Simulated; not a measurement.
CH3Cl on a (001) slab of WS2 (R3m (No. 160)), 3 planes, outer planes S (top) and S (bottom), 1 a cell of 34.5 Å², relaxed and still whole (its atoms last):

```yaml
crystal:
  lattice:
    - [6.31441, 0.00000, 0.00000]
    - [-3.15720, 5.46844, 0.00000]
    - [0.00000, 0.00000, 22.86137]
  atoms:
    - { symbol: S, position: [0.66667, 0.33333, 0.34994] }
    - { symbol: S, position: [0.66667, 0.83333, 0.34994] }
    - { symbol: S, position: [0.16667, 0.33333, 0.34994] }
    - { symbol: S, position: [0.16667, 0.83333, 0.34994] }
    - { symbol: W, position: [0.33338, 0.16674, 0.41888] }
    - { symbol: W, position: [0.33346, 0.66663, 0.41887] }
    - { symbol: W, position: [0.83329, 0.16667, 0.41904] }
    - { symbol: W, position: [0.83326, 0.66660, 0.41888] }
    - { symbol: S, position: [0.66642, 0.33351, 0.48793] }
    - { symbol: S, position: [0.66646, 0.83297, 0.48789] }
    - { symbol: S, position: [0.16704, 0.33370, 0.48784] }
    - { symbol: S, position: [0.16684, 0.83316, 0.48783] }
    - { symbol: C, position: [0.02004, 0.02766, 0.63084] }
    - { symbol: Cl, position: [0.84191, 0.17683, 0.62780] }
    - { symbol: H, position: [0.19371, 0.14354, 0.60846] }
    - { symbol: H, position: [0.05078, 0.00268, 0.67677] }
    - { symbol: H, position: [0.91829, 0.85103, 0.60862] }
```

Theory: DFT PBE+D3(BJ), scalar-relativistic, plane waves, PAW. Settings: cutoff 420 eV, Γ-centred mesh 3×3×1 on the computed 17-atom cell, Gaussian smearing of 0.05 eV; no spin polarisation. A dipole correction removes the field between periodic images along c.

It binds with 0.32 eV a molecule against the clean slab and the free molecule (no zero-point or thermal terms); its shortest contact is H–S 3.05 Å. Take first-order desorption with no barrier to adsorption, no reaction on the face and an assumed prefactor of 10^13 s⁻¹.

(1) How long does a molecule stay at 400 K?

(2) Where does its peak lie in a desorption experiment heated at 5 K/s?

(3) Is this physisorption or chemisorption?

Results:

(1) τ = ν⁻¹·exp(E/k_BT) with k_BT = 0.0345 eV: E/k_BT = 9.3, so τ ≈ 1×10^-9 s. At about one hit a site a second (10⁻⁶ mbar) the coverage is near τ × 1 s⁻¹, so a layer needs roughly 9×10^2 mbar.

(2) The peak obeys E/(k_B·T_p²) = (ν/β)·exp(−E/k_BT_p). Solving gives T_p ≈ 125 K (E/k_BT_p = 29.8). An error of 0.1 eV in E moves it by about 39 K, and larger molecules have larger prefactors, which lowers it.

(3) The tightest contact, Cl–S 3.66 Å, is 1.77 times the sum of covalent radii, and deformation and lateral interaction add up to -0.05 eV; under 0.01 e cross the plane between them. This is physisorption.

The reference crystal is a form of WS2, which isn't its usual structure.

Wall-clock times, where recorded: PBE+D3(BJ) single point (3 runs, 5 to 17 atoms), 3.9 to 23 s each on 2 threads; PBE+D3(BJ) cell relaxation (3 atoms), 29 s on one thread; PBE+D3(BJ) relaxation (5 runs, 5 to 17 atoms), 9.3 s to 13 min each on 2 to 4 threads. They ran on various AMD EPYC, Arm Neoverse and Intel Xeon processors. Launch command of the longest: `dft run input.yaml --threads 2 --pin off --max-ram 6144MiB --backend cpu --events-out ev --progress --plain --runs-dir out`. The times give a sense of scale, and aren't a controlled comparison. The hosts were shared, and the program was a development build.
